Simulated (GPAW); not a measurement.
Crystal: TiSeS.

```
Se Ti S
1.0
     3.48827    0.00000    0.00000
    -1.74413    3.02093    0.00000
     0.00000    0.00000    6.18189
Se Ti S
1 1 1
Direct
  0.66667 0.33333 0.24321
  0.33333 0.66667 0.98598
  0.00000 0.00000 0.77081
```

The cell comes from a database or a generator and needn't be the stable form of this composition.

Base run:

| Item | Value |
| --- | --- |
| Program | GPAW 26.7.0 |
| Functional | PBEsol |
| Potentials or basis | PAW data sets generated in the run's folder for this functional |
| Cutoff | 600 eV |
| Basis | pw |
| k mesh | 8 × 8 × 4 |
| Occupations | fermi-dirac, width 0.05 eV |
| Spin | no spin polarisation |
| Hubbard terms | Ti d U = 8 eV |

Its results: pressure 2.8 GPa; largest force 0.562 eV/Å.

Task: The run is repeated on the same cell with these changes: hubbard terms from Ti d U = 8 eV to none. What comes out?

Result: Pressure -2.7 GPa; largest force 0.146 eV/Å.

Caveats: this functional lacks dispersion, which binds the layers, so the pressure and a relaxed spacing across them are unreliable.

Wall-clock times with 3 atoms in the input: PBEsol band structure, 64 s; PBEsol+U band structure, 71 s. They ran on one thread of Arm Neoverse V2. The times give a sense of scale, and aren't a controlled comparison. The hosts were shared, so the times are rough.
